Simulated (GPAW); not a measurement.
**HgTe (Coloradoite) in GPAW: the effect of dispersion**

The system is HgTe (Coloradoite).

```
CELL_PARAMETERS angstrom
0.00000 3.21450 3.21450
3.21450 0.00000 3.21450
3.21450 3.21450 0.00000
ATOMIC_POSITIONS crystal
Hg 0.00000 0.00000 0.00000
Te 0.75000 0.75000 0.75000
```

Alike in all runs:

```yaml
Program: GPAW 26.7.0
Task: relaxation of cell and atoms
Functional: PBEsol
Potentials_or_basis: PAW data sets generated in the run's folder for this functional
Cutoff: 600 eV
Basis: pw
k_mesh: 7 × 7 × 7
Occupations: fermi-dirac, width 0.05 eV
Spin: no spin polarisation
```

Each run relaxes the cell or the atoms first.

One run gave: relaxed volume 34.42 Å³/atom. Which dispersion did it use?
A. D3
B. D4
C. D3(BJ)-ATM
D. none
E. D3(BJ)

D.

```tsv
dispersion	relaxed volume (Å³/atom)
none	34.42
D3	33.33
D3(BJ)	33.22
D3(BJ)-ATM	33.36
D4	33.68
```

Caveats: the real-space grid changes only in steps as the cell moves; pairwise dispersion overbinds metals, which lowers pressure and volume (some runs); the relaxation stopped at its first step, so nothing moved (some runs).

Run times: 5 timed runs behind this (inputs of 2 atoms) took 21 to 83 s of wall time each (median 43 s), on one thread of Arm Neoverse V2. For example: PBEsol+D3(BJ) cell relaxation, 21 s; PBEsol+D4 cell relaxation, 83 s. Each time covers all that its run computed. The hosts were shared with other jobs.
